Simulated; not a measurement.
CuBiP₂Se₆, one structure, two calculations

Cell: a refined structure from the COD, ions relaxed with PBE at fixed cell.

Space group P-31c (No. 163); a = 6.5410, c = 13.2630 Å, γ = 120.00°.

```csv
site,Wyckoff,site symmetry,x,y,z
Cu,2a,3.2,0.0000,0.0000,0.7500
Bi,2d,3.2,0.3333,0.6667,0.7500
P,4f,3..,0.6667,0.3333,0.6640
Se,12i,1,0.3227,0.2940,0.6188
```

One atom of each set is listed.

First run. All values are calculated (DFT, PBE, plane waves and PAW, scalar-relativistic, 420 eV cutoff, Γ-centred 5×5×2 k-points, Fermi–Dirac smearing 0.02 eV), not measured.

```
site  V_zz (10²¹ V/m²)     η
  Cu             -0.65  0.00
  Bi              0.48  0.00
   P             -0.71  0.00
  Se              40.9  0.40
```

Second run. The same atoms and settings, except that the functional is r2SCAN and the cutoff is 500 eV.

**Question.** What does the second run give?

**Answer.** 

```
site   V_zz     η  change of V_zz
  Cu  -0.82  0.00           -0.17
  Bi   1.74  0.00           +1.26
   P  -0.63  0.00           +0.08
  Se   42.8  0.41           +1.87
```

The largest change of V_zz is on Se, from 40.9 to 42.8. Small gradients that grow severalfold: Bi (0.48 to 1.74). In per cent, |V_zz| changes by +25 on Cu, -11 on P, +5 on Se (all sites that start above 0.5).

Spin–orbit coupling is left out, which by the program's warning shifts gradients at and beside heavy atoms such as Bi by some per cent, and by up to a factor of two.
For the first run: With a gap of 0.6 eV on this mesh, small gradients can still move by 0.1 × 10²¹ V/m² or more as the k-mesh gets denser.
For the second run: The largest force is 0.3 eV/Å, so the atoms aren't at the calculated equilibrium and relaxing them would move these values. With a gap of 0.9 eV on this mesh, small gradients can still move by 0.1 × 10²¹ V/m² or more as the k-mesh gets denser.

Of two timed runs behind this (inputs of 20 atoms), the shorter needed 80 s of wall time and the longer 1.7 min, on one thread of Intel Xeon 6975P-C (Granite Rapids). Launch command: `dft run input.yaml --threads 1 --pin off --max-ram 3072MiB --backend cpu --events-out ev --progress --plain --runs-dir out`. The hosts were shared with other jobs. The program was a development build.
